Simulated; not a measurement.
A run of the program:

The input input.yaml:

```yaml
crystal:
  lattice:
    - [0.0, 2.5450727058, 2.5450727058]
    - [2.5450727058, 0.0, 2.5450727058]
    - [2.5450727058, 2.5450727058, 0.0]
  atoms:
    - { symbol: Zr, position: [0.0, 0.0, 0.0] }
    - { symbol: O, position: [0.75, 0.75, 0.75] }
    - { symbol: O, position: [0.25, 0.25, 0.25] }
hamiltonian:
  xc: pbesol
  pseudopotentials: { kind: paw }
kpoints:
  mp_grid: { grid: [9, 9, 9] }
scf:
  occupations: { method: fermi_dirac, width: 0.05 }
output:
  forces: true
  stress: true
relax:
  f_tol: 0.01
  max_steps: 40
  cell: { stress_tol: 0.05 }
```

Potentials or basis: built-in PAW.

Run with:

```sh
$ dft run input.yaml --threads 2 --pin off --max-ram 5632MiB --backend cpu --events-out ev --progress --plain --runs-dir out
```

Hardware: 2 threads of Intel(R) Xeon(R) 6975P-C (Granite Rapids), with other jobs on the host.

**Question.** Estimate the wall time of this run.

**Answer.** It took 2.6 s on 2 threads of Intel(R) Xeon(R) 6975P-C (Granite Rapids) (shared host), peak memory 0.37 GiB. Counts: scf iterations 30, plane waves 609, k points 35, bands 16, ion steps 6.
